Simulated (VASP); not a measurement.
# TiH2 (Fm-3m) in VASP: equation of state

How stiff is TiH2 in PBE, and what volume does it want? The cell is scaled to several volumes.

Everything below comes from runs of VASP 6.6.1. Logs are shortened: lines on timing, memory, paths and dates and some standing lists are left out, and cuts for length are marked.

## Step 1: The structure

Symmetry: Fm-3m, No. 225, cubic system. Conventional cell: a = 4.432 Å, b = 4.432 Å, c = 4.432 Å, α = 90.00°, β = 90.00°, γ = 90.00°. Around Ti (site symmetry m-3m) lie 8 H at 1.92 Å. Around H (site symmetry -43m) lie 4 Ti at 1.92 Å.

## Step 2: Equation of state, PBE, 6.82 Å³/atom (volume scaled by 0.94)

The input, INCAR:

```
ALGO = Normal ; EDIFF = 1E-7
ENCUT = 520 ; GGA = PE
ISIF = 2 ; ISMEAR = -1
LASPH = T ; LCHARG = F
LREAL = F ; LWAVE = F
NBANDS = 14 ; NELM = 80
PREC = Accurate ; SIGMA = 0.05
```

The input, KPOINTS:

```
k-points
0
Gamma
  10 10 10
```

The input, POSCAR:

```
TiH2
1.0
    0.0000000000      2.1705668997      2.1705668997
    2.1705668997      0.0000000000      2.1705668997
    2.1705668997      2.1705668997      0.0000000000
Ti H
1 2
Direct
    0.0000000000      0.0000000000      0.0000000000
    0.7500000000      0.7500000000      0.7500000000
    0.2500000000      0.2500000000      0.2500000000
```

Potentials or basis: VASP PAW PBE potentials, release 64 (Ti_sv, H).

Launch:

```sh
> cat potpaw_PBE.64/Ti_sv/POTCAR potpaw_PBE.64/H/POTCAR > POTCAR
> mpirun -np 1 vasp_std > vasp.out
```

OUTCAR:

```text
EDIFF = 1E-7
   ENCUT = 520
   GGA = PE
   ISIF = 2
   ISMEAR = -1
   LASPH = T
   LREAL = F
   NELM = 80
   PREC = Accurate

 ion  position               nearest neighbor table
   1  0.000  0.000  0.000-   2 1.88   2 1.88   2 1.88   2 1.88   3 1.88   3 1.88   3 1.88   3 1.88

   2  0.750  0.750  0.750-   1 1.88   1 1.88   1 1.88   1 1.88
   3  0.250  0.250  0.250-   1 1.88   1 1.88   1 1.88   1 1.88

  LATTYP: Found a face centered cubic cell.
 ALAT       =     4.3411337994

  Lattice vectors:

 A1 = (   0.0000000000,   2.1705668997,   2.1705668997)
 A2 = (   2.1705668997,   0.0000000000,   2.1705668997)
 A3 = (   2.1705668997,   2.1705668997,   0.0000000000)

Analysis of symmetry for initial positions (statically):
=====================================================================
 Subroutine PRICEL returns:
 Original cell was already a primitive cell.

 Routine SETGRP: Setting up the symmetry group for a
 face centered cubic supercell.

 Subroutine GETGRP returns: Found 48 space group operations
 (whereof 48 operations were pure point group operations)
 out of a pool of 48 trial point group operations.

The static configuration has the point symmetry O_h .

Analysis of symmetry for dynamics (positions and initial velocities):
=====================================================================
 Subroutine PRICEL returns:
 Original cell was already a primitive cell.

 Routine SETGRP: Setting up the symmetry group for a
 face centered cubic supercell.

 Subroutine GETGRP returns: Found 48 space group operations
 (whereof 48 operations were pure point group operations)
 out of a pool of 48 trial point group operations.

The dynamic configuration has the point symmetry O_h .

 Subroutine INISYM returns: Found 48 space group operations
 (whereof 48 operations are pure point group operations),
 and found     1 'primitive' translations

----------------------------------------------------------------------------------------

                                     Primitive cell

  volume of cell :      20.4526

  direct lattice vectors                    reciprocal lattice vectors
     0.000000000  2.170566900  2.170566900    -0.230354568  0.230354568  0.230354568
     2.170566900  0.000000000  2.170566900     0.230354568 -0.230354568  0.230354568
     2.170566900  2.170566900  0.000000000     0.230354568  0.230354568 -0.230354568

  length of vectors
     3.069645148  3.069645148  3.069645148     0.398985815  0.398985815  0.398985815

  position of ions in fractional coordinates (direct lattice)
     0.000000000  0.000000000  0.000000000
     0.750000000  0.750000000  0.750000000
     0.250000000  0.250000000  0.250000000

  ion indices of the primitive-cell ions
   primitive index   ion index
                 1           1
                 2           2
                 3           3

----------------------------------------------------------------------------------------

 KPOINTS: k-points

Automatic generation of k-mesh.
 Grid dimensions read from file:
 generate k-points for:   10   10   10

 Generating k-lattice:

  Cartesian coordinates                     Fractional coordinates (reciprocal lattice)
    -0.023035457  0.023035457  0.023035457     0.100000000  0.000000000  0.000000000
     0.023035457 -0.023035457  0.023035457     0.000000000  0.100000000  0.000000000
     0.023035457  0.023035457 -0.023035457     0.000000000  0.000000000  0.100000000

  Length of vectors
     0.039898582  0.039898582  0.039898582

  Shift w.r.t. Gamma in fractional coordinates (k-lattice)
     0.000000000  0.000000000  0.000000000

 Subroutine IBZKPT returns following result:
 ===========================================

 Found     47 irreducible k-points:

 Following reciprocal coordinates:
            Coordinates               Weight
  0.000000  0.000000  0.000000      1.000000
  0.100000  0.000000  0.000000      8.000000
  0.200000  0.000000  0.000000      8.000000
  0.300000  0.000000  0.000000      8.000000
  0.400000  0.000000  0.000000      8.000000
  0.500000  0.000000  0.000000      4.000000
[... 39 lines left out ...]
 -0.300000  0.400000  0.200000     24.000000
 -0.300000  0.500000  0.200000     12.000000
   k-points           NKPTS =     47   k-points in BZ     NKDIM =     47   number of bands    NBANDS=     14
   number of dos      NEDOS =    301   number of ions     NIONS =      3
   total plane-waves  NPLWV =  13824
   dimension x,y,z NGX =    24 NGY =   24 NGZ =   24
   dimension x,y,z NGXF=    48 NGYF=   48 NGZF=   48
   ions per type =               1   2
   NGX,Y,Z   is equivalent  to a cutoff of  13.00, 13.00, 13.00 a.u.
   NGXF,Y,Z  is equivalent  to a cutoff of  26.00, 26.00, 26.00 a.u.
 SYSTEM =  unknown system
   PREC   = accura    normal or accurate (medium, high low for compatibility)
   ISTART =      0    job   : 0-new  1-cont  2-samecut
   ICHARG =      2    charge: 1-file 2-atom 10-const
   ISPIN  =      1    spin polarized calculation?
   LNONCOLLINEAR =      F non collinear calculations
   LSORBIT =      F    spin-orbit coupling
   LASPH  =      T    aspherical Exc in radial PAW
   ENCUT  =  520.0 eV  38.22 Ry    6.18 a.u.   5.71  5.71  5.71*2*pi/ulx,y,z
   NELM   =     80;   NELMIN=  2; NELMDL= -5     # of ELM steps
   EDIFF  = 0.1E-06   stopping-criterion for ELM
   LREAL  =      F    real-space projection
   EDIFFG = 0.1E-05   stopping-criterion for IOM
   NSW    =      0    number of steps for IOM
   IBRION =     -1    ionic relax: 0-MD 1-quasi-New 2-CG
   NFREE  =      0    steps in history (QN), initial steepest desc. (CG)
   ISIF   =      2    stress and relaxation
   ISYM   =      2    0-nonsym 1-usesym 2-fastsym
   POTIM  = 0.5000    time-step for ionic-motion
   TEBEG  =    0.0;   TEEND  =   0.0 temperature during run
   PSTRESS=    0.0 pullay stress
   NELECT =      14.0000    total number of electrons
   NUPDOWN=      -1.0000    fix difference up-down
   EMIN   =  10.00;   EMAX   =-10.00  energy-range for DOS
   EFERMI =   0.00;   METHOD = LEGACY
   ISMEAR =    -1;   SIGMA  =   0.05  broadening in eV -4-tet -1-fermi 0-gaus
   EFERMI_NEDOS =   21; number of points for ismear=-14 and -15
   IALGO  =     38    algorithm
   IMIX   =      4    mixing-type and parameters
     AMIX     =   0.40;   BMIX     =  1.00
     AMIX_MAG =   1.60;   BMIX_MAG =  1.00
  volume/ion in A,a.u.               =       6.82        46.01
  Fermi-wavevector in a.u.,A,eV,Ry     =   1.442783  2.726464 28.322195  2.081623
  Thomas-Fermi vector in A             =   2.561264
   LORBIT       =      0    0 simple, 1 ext, 2 COOP (PROOUT), +10 PAW based schemes
   GGA     = PE    functional components
   LHFCALC =     F    Hartree Fock is set to
   AEXX    =    0.0000 exact exchange contribution
   IVDW    =     0    specifies the selected vdW correction
   LEPSILON=     F    determine dielectric tensor
   LRPA    =     F    only Hartree local field effects (RPA)
 non-spin polarized calculation
  energy-cutoff  :      520.00
  volume of cell :       20.45
 maximum number of plane-waves:       568
   NGX = 11   NGY = 11   NGZ = 11

 number of electron      13.9999998 magnetization

 Free energy of the ion-electron system (eV)
  ---------------------------------------------------
  ext. energy  EPLUGINS =         0.00000000
  ---------------------------------------------------
  free energy    TOTEN  =       -16.04865715 eV

  energy without entropy =      -16.03251010  energy(sigma->0) =      -16.04058363

 E-fermi :   8.3376     XC(G=0): -11.8224

 val. band max:        8.3367764040   @ k =  -0.1000   0.1000   0.0000
 cond. band min:       8.3546033263   @ k =   0.5000   0.1000   0.0000
 fundamental gap:      0.0178269223
 Fermi energy:         8.3376215945

 k-point     1 :       0.0000    0.0000    0.0000
  band No.  band energies     occupation
      1     -48.8219      2.00000
      2     -24.8636      2.00000
      3     -24.8636      2.00000
      4     -24.8636      2.00000
      5      -2.4812      2.00000
      6       8.0584      1.99252
      7       8.0584      1.99252
      8       8.0584      1.99252
      9       8.8985      0.00003
     10       9.9573      0.00000
     11       9.9573      0.00000
     12      23.0556      0.00000
     13      24.7932      0.00000
     14      24.7932      0.00000

 k-point     2 :       0.1000    0.0000    0.0000
  band No.  band energies     occupation
      1     -48.8149      2.00000
      2     -24.9115      2.00000
      3     -24.8694      2.00000
      4     -24.8694      2.00000
      5      -2.2221      2.00000
      6       6.5638      2.00000
      7       8.1630      1.94091
      8       8.1630      1.94091
      9       9.8931      0.00000
     10       9.8931      0.00000
     11      10.5760      0.00000
     12      21.2191      0.00000
     13      24.8635      0.00000
     14      24.8809      0.00000

 k-point     3 :       0.2000    0.0000    0.0000
  band No.  band energies     occupation
      1     -48.7965      2.00000
      2     -25.0353      2.00000
      3     -24.8844      2.00000
      4     -24.8844      2.00000
      5      -1.5020      2.00000
      6       5.0490      2.00000
      7       8.3571      0.80717
      8       8.3571      0.80716
      9       9.8504      0.00000
     10       9.8504      0.00000
     11      12.4858      0.00000
     12      18.9894      0.00000
     13      23.0709      0.00000
     14      24.8328      0.00000

 k-point     4 :       0.3000    0.0000    0.0000
  band No.  band energies     occupation
      1     -48.7737      2.00000
      2     -25.1849      2.00000
      3     -24.9030      2.00000
      4     -24.9030      2.00000
      5      -0.5069      2.00000
      6       3.9415      2.00000
      7       8.3671      0.71303
      8       8.3671      0.71302
      9      10.1280      0.00000
     10      10.1280      0.00000
     11      13.7168      0.00000
     12      17.0566      0.00000
     13      21.8682      0.00000
     14      24.1449      0.00000

 k-point     5 :       0.4000    0.0000    0.0000
  band No.  band energies     occupation
      1     -48.7552      2.00000
      2     -25.3035      2.00000
      3     -24.9179      2.00000
      4     -24.9179      2.00000
      5       0.4076      2.00000
      6       3.3071      2.00000
      7       8.2354      1.77067
      8       8.2354      1.77067
      9      10.5922      0.00000
     10      10.5922      0.00000
     11      13.8082      0.00000
[... 548 lines left out ...]
 k-point    38 :      -0.4000    0.3000    0.1000
  band No.  band energies     occupation
      1     -48.7323      2.00000
      2     -25.2573      2.00000
      3     -25.0889      2.00000
      4     -24.9771      2.00000
      5       1.8769      2.00000
      6       2.7133      2.00000
      7       6.6338      2.00000
      8       9.2293      0.00000
      9      10.6133      0.00000
     10      11.7004      0.00000
     11      13.2033      0.00000
     12      16.5933      0.00000
     13      17.1204      0.00000
     14      20.8314      0.00000

 k-point    39 :      -0.3000    0.3000    0.1000
  band No.  band energies     occupation
      1     -48.7346      2.00000
      2     -25.2380      2.00000
      3     -25.1042      2.00000
      4     -24.9632      2.00000
      5       1.7022      2.00000
      6       2.7950      2.00000
      7       6.7891      2.00000
      8       9.1989      0.00000
      9      10.2655      0.00000
     10      11.7686      0.00000
     11      13.4084      0.00000
     12      16.2548      0.00000
     13      17.5342      0.00000
     14      21.7944      0.00000

 k-point    40 :      -0.2000    0.3000    0.1000
  band No.  band energies     occupation
      1     -48.7460      2.00000
      2     -25.2160      2.00000
      3     -25.0591      2.00000
      4     -24.9396      2.00000
      5       0.9917      2.00000
      6       3.0211      2.00000
      7       7.2363      2.00000
      8       9.2625      0.00000
      9       9.6646      0.00000
     10      11.3371      0.00000
     11      14.2337      0.00000
     12      16.7848      0.00000
     13      18.0372      0.00000
     14      21.8417      0.00000

 [... further k-points ...]

------------------------ aborting loop because EDIFF is reached ----------------------------------------

  FORCE on cell =-STRESS in cart. coord.  units (eV):
  Direction    XX          YY          ZZ          XY          YZ          ZX
  --------------------------------------------------------------------------------------
  -------------------------------------------------------------------------------------
  Total        1.1188080      1.1188080      1.1188080      0.0000000     -0.0000000      0.0000000
  in kB       87.6428781     87.6428781     87.6428781      0.0000000     -0.0000000      0.0000000
  external PRESSURE =      87.6428781 kB  Pullay stress =       0.0000000 kB

 VOLUME and BASIS-vectors are now :
 -----------------------------------------------------------------------------
  energy-cutoff  :      520.00
  volume of cell :       20.45
      direct lattice vectors                 reciprocal lattice vectors
     0.000000000  2.170566900  2.170566900    -0.230354568  0.230354568  0.230354568
     2.170566900  0.000000000  2.170566900     0.230354568 -0.230354568  0.230354568
     2.170566900  2.170566900  0.000000000     0.230354568  0.230354568 -0.230354568

 POSITION                                       TOTAL-FORCE (eV/Angst)
 -----------------------------------------------------------------------------------
      0.00000      0.00000      0.00000        -0.000000     -0.000000     -0.000000
      3.25585      3.25585      3.25585         0.000000      0.000000      0.000000
      1.08528      1.08528      1.08528        -0.000000     -0.000000     -0.000000
 -----------------------------------------------------------------------------------
    total drift:                               -0.000000      0.000000      0.000000

  FREE ENERGIE OF THE ION-ELECTRON SYSTEM (eV)
  ---------------------------------------------------
  free  energy   TOTEN  =       -16.0486571537 eV

  energy  without entropy=      -16.0325101018  energy(sigma->0) =      -16.04058363
```

It took 17 s on 1 thread of AMD EPYC 7R13 (Zen 3), shared host; peak memory 0.11 GiB.

What came out:

| Item | Value |
| --- | --- |
| Free energy | -16.0487 eV |
| Pressure | 8.8 GPa |
| Band gap on the k mesh | none (metal or under the smearing width) |

## Step 3: Equation of state, PBE, 6.96 Å³/atom (volume scaled by 0.96)

The input, INCAR:

```
ALGO = Normal
EDIFF = 1E-7
ENCUT = 520
GGA = PE
ISIF = 2
ISMEAR = -1
LASPH = T
LCHARG = F
LREAL = F
LWAVE = F
NBANDS = 14
NELM = 80
PREC = Accurate
SIGMA = 0.05
```

KPOINTS is that of step 2.

The input, POSCAR:

```
TiH2
1.0
    0.0000000000      2.1858530857      2.1858530857
    2.1858530857      0.0000000000      2.1858530857
    2.1858530857      2.1858530857      0.0000000000
Ti H
1 2
Direct
    0.0000000000      0.0000000000      0.0000000000
    0.7500000000      0.7500000000      0.7500000000
    0.2500000000      0.2500000000      0.2500000000
```

Potentials or basis: VASP PAW PBE potentials, release 64 (Ti_sv, H).

Launch:

```sh
> cat potpaw_PBE.64/Ti_sv/POTCAR potpaw_PBE.64/H/POTCAR > POTCAR
> mpirun -np 1 vasp_std > vasp.out
```

It took 19 s on 1 thread of AMD EPYC 7R13 (Zen 3), shared host; peak memory 0.11 GiB.

It converged, with:

```
Free energy            : -16.0683 eV
Pressure               : 5.2 GPa
Band gap on the k mesh : none (metal or under the smearing width)
```

## Step 4: Equation of state, PBE, 7.11 Å³/atom (volume scaled by 0.98)

The input, INCAR:

```
  PREC = Accurate
  ENCUT = 520
  EDIFF = 1E-7
  ISMEAR = -1
  SIGMA = 0.05
  LREAL = F
  LASPH = T
  NELM = 60
  ALGO = Normal
  ISIF = 2
  LWAVE = F
  LCHARG = F
  GGA = PE
  NBANDS = 14
```

The input, KPOINTS:

```
Automatic mesh
0
Gamma
  10 10 10
```

The input, POSCAR:

```
TiH2
1.0
    0.0000000000      2.2009284110      2.2009284110
    2.2009284110      0.0000000000      2.2009284110
    2.2009284110      2.2009284110      0.0000000000
Ti H
1 2
Direct
    0.0000000000      0.0000000000      0.0000000000
    0.7500000000      0.7500000000      0.7500000000
    0.2500000000      0.2500000000      0.2500000000
```

Launch:

```sh
> cat potpaw_PBE.64/Ti_sv/POTCAR potpaw_PBE.64/H/POTCAR > POTCAR
> mpirun -np 1 vasp_std > vasp.out
```

It took 17 s on 1 thread of AMD EPYC 7R13 (Zen 3), shared host; peak memory 0.11 GiB.

The run converged. Its results:

- Free energy: -16.0787 eV
- Pressure: 2.1 GPa
- Band gap on the k mesh: none (metal or under the smearing width)

## Step 5: Equation of state, PBE, 7.40 Å³/atom (volume scaled by 1.02)

The input, INCAR:

```
ALGO = Normal
EDIFF = 1E-7
ENCUT = 520
GGA = PE
ISIF = 2
ISMEAR = -1
LASPH = True
LCHARG = False
LREAL = False
LWAVE = False
NBANDS = 14
NELM = 80
PREC = Accurate
SIGMA = 0.05
```

The input, KPOINTS:

```
k-points
0
Gamma
  10 10 10
```

The input, POSCAR:

```
TiH2
1.0
    0.0000000000      2.2304745998      2.2304745998
    2.2304745998      0.0000000000      2.2304745998
    2.2304745998      2.2304745998      0.0000000000
Ti H
1 2
Direct
    0.0000000000      0.0000000000      0.0000000000
    0.7500000000      0.7500000000      0.7500000000
    0.2500000000      0.2500000000      0.2500000000
```

Launch:

```sh
> cat potpaw_PBE.64/Ti_sv/POTCAR potpaw_PBE.64/H/POTCAR > POTCAR
> mpirun -np 1 vasp_std > vasp.out
```

Run time: 18 s. Hardware: 1 thread of AMD EPYC 7R13 (Zen 3), shared host; peak memory 0.11 GiB.

It converged, with:

```
Free energy            : -16.0757 eV
Pressure               : -3.4 GPa
Band gap on the k mesh : none (metal or under the smearing width)
```

## Step 6: Equation of state, PBE, 7.54 Å³/atom (volume scaled by 1.04)

The input, INCAR:

```
SYSTEM = TiH2
ALGO = Normal ; EDIFF = 1E-7
ENCUT = 520 ; GGA = PE
ISIF = 2 ; ISMEAR = -1
LASPH = .TRUE. ; LCHARG = .FALSE.
LREAL = .FALSE. ; LWAVE = .FALSE.
NBANDS = 14 ; NELM = 100
PREC = Accurate ; SIGMA = 0.05
```

The input, KPOINTS:

```
k-points
0
G
  10 10 10
  0 0 0
```

The input, POSCAR:

```
TiH2
1.0
    0.0000000000      2.2449586070      2.2449586070
    2.2449586070      0.0000000000      2.2449586070
    2.2449586070      2.2449586070      0.0000000000
Ti H
1 2
Direct
    0.0000000000      0.0000000000      0.0000000000
    0.7500000000      0.7500000000      0.7500000000
    0.2500000000      0.2500000000      0.2500000000
```

Potentials or basis: VASP PAW PBE potentials, release 64 (Ti_sv, H).

Launch:

```sh
> cat potpaw_PBE.64/Ti_sv/POTCAR potpaw_PBE.64/H/POTCAR > POTCAR
> mpirun -np 1 vasp_std > vasp.out
```

It took 17 s on 1 thread of AMD EPYC 7R13 (Zen 3), shared host; peak memory 0.11 GiB.

Results (log left out):

```
Free energy            : -16.0637 eV
Pressure               : -5.8 GPa
Band gap on the k mesh : none (metal or under the smearing width)
```

## Step 7: Equation of state, PBE, 7.69 Å³/atom (volume scaled by 1.06)

The input, INCAR:

```
SYSTEM = TiH2
ALGO = Normal
EDIFF = 1E-7
ENCUT = 520
GGA = PE
ISIF = 2
ISMEAR = -1
LASPH = .TRUE.
LCHARG = .FALSE.
LREAL = .FALSE.
LWAVE = .FALSE.
NBANDS = 14
NELM = 100
PREC = Accurate
SIGMA = 0.05
```

KPOINTS is that of step 6.

The input, POSCAR:

```
TiH2
1.0
    0.0000000000      2.2592580919      2.2592580919
    2.2592580919      0.0000000000      2.2592580919
    2.2592580919      2.2592580919      0.0000000000
Ti H
1 2
Direct
    0.0000000000      0.0000000000      0.0000000000
    0.7500000000      0.7500000000      0.7500000000
    0.2500000000      0.2500000000      0.2500000000
```

Launch:

```sh
> cat potpaw_PBE.64/Ti_sv/POTCAR potpaw_PBE.64/H/POTCAR > POTCAR
> mpirun -np 1 vasp_std > vasp.out
```

Wall time 19 s (1 thread of AMD EPYC 7R13 (Zen 3), shared host); peak memory 0.11 GiB.

It converged, with:

| Property | Result |
| --- | --- |
| Free energy | -16.0455 eV |
| Pressure | -8.0 GPa |
| Band gap on the k mesh | none (metal or under the smearing width) |

## Step 8: Equation of state, PBE

Potentials or basis: VASP PAW PBE potentials, release 64 (Ti_sv, H).

This step only gathers the single runs of the series.

Results:

| Quantity | Value |
| --- | --- |
| Equilibrium volume | 7.22 Å³/atom |
| Bulk modulus | 140 GPa |
| Pressure derivative of the bulk modulus | 3.9 |

Energy against volume, from the lowest point:
```
volume (Å³/atom)  energy (meV/atom)
           6.818              10.77
           6.963               4.23
           7.108               0.74
           7.253               0.00
           7.398               1.74
           7.543               5.76
           7.688              11.82
```
